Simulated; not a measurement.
**Calculated with an electronic-structure code: SiNi$_{2}$O$_{4}$, relaxation**

input.yaml:

```yaml
crystal:
  lattice:
    - [0.0, 4.06325601, 4.06325601]
    - [4.06325601, 0.0, 4.06325601]
    - [4.06325601, 4.06325601, 0.0]
  atoms:
    - { symbol: Ni, position: [0.5, 0.5, 0.5] }
    - { symbol: Ni, position: [0.0, 0.5, 0.5] }
    - { symbol: Ni, position: [0.5, 0.5, 0.0] }
    - { symbol: Ni, position: [0.5, 0.0, 0.5] }
    - { symbol: Si, position: [0.125, 0.125, 0.125] }
    - { symbol: Si, position: [0.875, 0.875, 0.875] }
    - { symbol: O, position: [0.2439, 0.2439, 0.2439] }
    - { symbol: O, position: [0.2317, 0.7561, 0.7561] }
    - { symbol: O, position: [0.2439, 0.2439, 0.7683] }
    - { symbol: O, position: [0.7561, 0.2317, 0.7561] }
    - { symbol: O, position: [0.7683, 0.2439, 0.2439] }
    - { symbol: O, position: [0.7561, 0.7561, 0.7561] }
    - { symbol: O, position: [0.2439, 0.7683, 0.2439] }
    - { symbol: O, position: [0.7561, 0.7561, 0.2317] }
kpoints:
  mp_grid: { grid: [5, 5, 5], shift: [0, 0, 0] }
magnetization:
  spin_polarized: true
scf:
  occupations: { method: gaussian, width: 0.0634 }
  lower_state_search: "off"
hamiltonian:
  pseudopotentials: { kind: paw }
  xc: lda
basis:
  ecutwfc: 420
  fft_grid_basis: typed
relax:
  max_steps: 40
  cell: { p_target: 0.0 }
output:
  forces: true
  stress: true
  eigenvalues: true
  bader: true
  populations: true
  elf: true
  write_potential: true
  volumetric_format: npy
  dos:
    e_range: [-12, 8]
    de: 0.05
    projected: { site_lists: { Ni: [Ni], O: [O], Si: [Si] } }
  write_density: true
checkpoint:
  read: saved_state
```

Run with:

```bash
dft run input.yaml --threads 2 --pin off --max-ram 4096MiB --backend cpu --events-out ev --progress --plain --runs-dir out
```

Origin of the cell: a database entry, scaled a little.

The saved state is a converged single point of the same cell, with its larger moments on Ni1 up, Ni2 up, Ni3 up, Ni4 up.

Steps («new basis» is an SCF on plane waves selected anew at the same cell):

| step | ΔF (meV/atom) | max force component (eV/Å) | P (GPa) | volume (Å³) | SCF iterations | step was |
| --- | --- | --- | --- | --- | --- | --- |
| 1 | 0.0 | 0.118 | -14.86 | 134.17 | 8 | accepted |
| 2 | -29.4 | 0.050 | -7.25 | 128.95 | 7 | accepted |
| 3 | -38.3 | 0.026 | 0.98 | 124.37 | 9 | accepted |
| 4 | -38.2 | 0.003 | -0.08 | 124.93 | 6 | accepted |
| 5 | -38.2 | 0.001 | -0.01 | 124.90 | 5 | accepted |
| 6 | -35.3 | 0.001 | -0.56 | 124.90 | 7 | new basis |
| 7 | -35.5 | 0.001 | -0.01 | 124.63 | 6 | accepted |
| 8 | -35.3 | 0.001 | -0.02 | 124.63 | 6 | new basis |

Step 1, with forces in eV/Å:

```xyz
14
Lattice="0.000 4.063 4.063 4.063 0.000 4.063 4.063 4.063 0.000" Properties=species:S:1:pos:R:3:forces:R:3 pbc="T T T" step=1
Ni    4.063    4.063    4.063    0.000    0.000    0.000
Ni    4.063    2.032    2.032    0.000    0.000    0.000
Ni    2.032    2.032    4.063    0.000    0.000    0.000
Ni    2.032    4.063    2.032    0.000    0.000    0.000
Si    1.016    1.016    1.016    0.000    0.000    0.000
Si    7.111    7.111    7.111    0.000    0.000    0.000
O     1.982    1.982    1.982    0.118    0.118    0.118
O     6.144    4.014    4.014   -0.118    0.118    0.118
O     4.113    4.113    1.982   -0.118   -0.118    0.118
O     4.014    6.144    4.014    0.118   -0.118    0.118
O     1.982    4.113    4.113    0.118   -0.118   -0.118
O     6.144    6.144    6.144   -0.118   -0.118   -0.118
O     4.113    1.982    4.113   -0.118    0.118   -0.118
O     4.014    4.014    6.144    0.118    0.118   -0.118
```

Step 2, with forces in eV/Å:

```xyz
14
Lattice="0.000 4.010 4.010 4.010 0.000 4.010 4.010 4.010 0.000" Properties=species:S:1:pos:R:3:forces:R:3 pbc="T T T" step=2
Ni    4.010    4.010    4.010    0.000    0.000    0.000
Ni    4.010    2.005    2.005    0.000    0.000    0.000
Ni    2.005    2.005    4.010    0.000    0.000    0.000
Ni    2.005    4.010    2.005    0.000    0.000    0.000
Si    1.002    1.002    1.002    0.000    0.000    0.000
Si    7.017    7.017    7.017    0.000    0.000    0.000
O     1.962    1.962    1.962    0.050    0.050    0.050
O     6.057    3.967    3.967   -0.050    0.050    0.050
O     4.052    4.052    1.962   -0.050   -0.050    0.050
O     3.967    6.057    3.967    0.050   -0.050    0.050
O     1.962    4.052    4.052    0.050   -0.050   -0.050
O     6.057    6.057    6.057   -0.050   -0.050   -0.050
O     4.052    1.962    4.052   -0.050    0.050   -0.050
O     3.967    3.967    6.057    0.050    0.050   -0.050
```

Step 3, with forces in eV/Å:

```xyz
14
Lattice="0.000 3.962 3.962 3.962 0.000 3.962 3.962 3.962 0.000" Properties=species:S:1:pos:R:3:forces:R:3 pbc="T T T" step=3
Ni    3.962    3.962    3.962    0.000    0.000    0.000
Ni    3.962    1.981    1.981    0.000    0.000    0.000
Ni    1.981    1.981    3.962    0.000    0.000    0.000
Ni    1.981    3.962    1.981    0.000    0.000    0.000
Si    0.990    0.990    0.990    0.000    0.000    0.000
Si    6.933    6.933    6.933    0.000    0.000    0.000
O     1.944    1.944    1.944   -0.026   -0.026   -0.026
O     5.980    3.925    3.925    0.026   -0.026   -0.026
O     3.999    3.999    1.944    0.026    0.026   -0.026
O     3.925    5.980    3.925   -0.026    0.026   -0.026
O     1.944    3.999    3.999   -0.026    0.026    0.026
O     5.980    5.980    5.980    0.026    0.026    0.026
O     3.999    1.944    3.999    0.026   -0.026    0.026
O     3.925    3.925    5.980   -0.026   -0.026    0.026
```

Step 6, with forces in eV/Å:

```xyz
14
Lattice="0.000 3.967 3.967 3.967 0.000 3.967 3.967 3.967 0.000" Properties=species:S:1:pos:R:3:forces:R:3 pbc="T T T" step=6
Ni    3.967    3.967    3.967    0.000    0.000    0.000
Ni    3.967    1.984    1.984    0.000    0.000    0.000
Ni    1.984    1.984    3.967    0.000    0.000    0.000
Ni    1.984    3.967    1.984    0.000    0.000    0.000
Si    0.992    0.992    0.992    0.000    0.000    0.000
Si    6.943    6.943    6.943    0.000    0.000    0.000
O     1.946    1.946    1.946   -0.001   -0.001   -0.001
O     5.989    3.930    3.930    0.001   -0.001   -0.001
O     4.005    4.005    1.946    0.001    0.001   -0.001
O     3.930    5.989    3.930   -0.001    0.001   -0.001
O     1.946    4.005    4.005   -0.001    0.001    0.001
O     5.989    5.989    5.989    0.001    0.001    0.001
O     4.005    1.946    4.005    0.001   -0.001    0.001
O     3.930    3.930    5.989   -0.001   -0.001    0.001
```

Step 8, with forces in eV/Å:

```xyz
14
Lattice="0.000 3.965 3.965 3.965 0.000 3.965 3.965 3.965 0.000" Properties=species:S:1:pos:R:3:forces:R:3 pbc="T T T" step=8
Ni    3.965    3.965    3.965    0.000    0.000    0.000
Ni    3.965    1.982    1.982    0.000    0.000    0.000
Ni    1.982    1.982    3.965    0.000    0.000    0.000
Ni    1.982    3.965    1.982    0.000    0.000    0.000
Si    0.991    0.991    0.991    0.000    0.000    0.000
Si    6.938    6.938    6.938    0.000    0.000    0.000
O     1.945    1.945    1.945    0.001    0.001    0.001
O     5.985    3.927    3.927   -0.001    0.001    0.001
O     4.002    4.002    1.945   -0.001   -0.001    0.001
O     3.927    5.985    3.927    0.001   -0.001    0.001
O     1.945    4.002    4.002    0.001   -0.001   -0.001
O     5.985    5.985    5.985   -0.001   -0.001   -0.001
O     4.002    1.945    4.002   -0.001    0.001   -0.001
O     3.927    3.927    5.985    0.001    0.001   -0.001
```

```
Free energy lowered by                                                                 : 35.3 meV/atom
Volume change                                                                          : -7.11 %
Final pressure                                                                         : -0.02 GPa
Relaxation steps listed                                                                : 8
Formation energy (elements under the same functional, gases as molecules, uncorrected) : -1.737 eV/atom
Site moments at the end (small spheres, which read low)                                : Ni1 +1.5, Ni2 +1.5, Ni3 +1.5, Ni4 +1.5 μB
Total moment                                                                           : 8.00 μB
```

Caveats: the relaxation held the start's symmetry, so the end may be a saddle point.

Time: 2.2 min on 2 threads of Arm Neoverse V2 (shared host), peak memory 0.56 GiB, from a saved density.
